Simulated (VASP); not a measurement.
A run of VASP 6.6.1:

File INCAR:

```
ALGO = Fast
EDIFF = 1E-6
ENCUT = 520
GGA = PE
ISIF = 2
ISMEAR = 0
LASPH = True
LCHARG = False
LREAL = False
LWAVE = False
NBANDS = 22
NELM = 80
PREC = Accurate
SIGMA = 0.05
```

KPOINTS

```
k-points
0
Gamma
  8 8 8
```

Contents of POSCAR:

```
AcTe3
1.0
   -2.3613537510      2.3613537510      5.8045359544
    2.3613537510     -2.3613537510      5.8045359544
    2.3613537510      2.3613537510     -5.8045359544
Ac Te
1 3
Direct
    0.0000000000      0.0000000000      0.0000000000
    0.7500000000      0.2500000000      0.5000000000
    0.2500000000      0.7500000000      0.5000000000
    0.5000000000      0.5000000000      0.0000000000
```

Potentials or basis: VASP PAW PBE potentials, release 64 (Ac, Te).

Launch:

```sh
$ cat potpaw_PBE.64/Ac/POTCAR potpaw_PBE.64/Te/POTCAR > POTCAR
$ mpirun -np 1 vasp_std > vasp.out
```

Hardware: 1 thread of AMD EPYC 7R43 64-Core Processor (Zen 3), on a shared host.

Estimate the wall time of this run.

Wall time 10 min on 1 thread of AMD EPYC 7R43 64-Core Processor (Zen 3), with other jobs on the host, peak memory 0.43 GiB. Counts: scf iterations 18, k points 59.
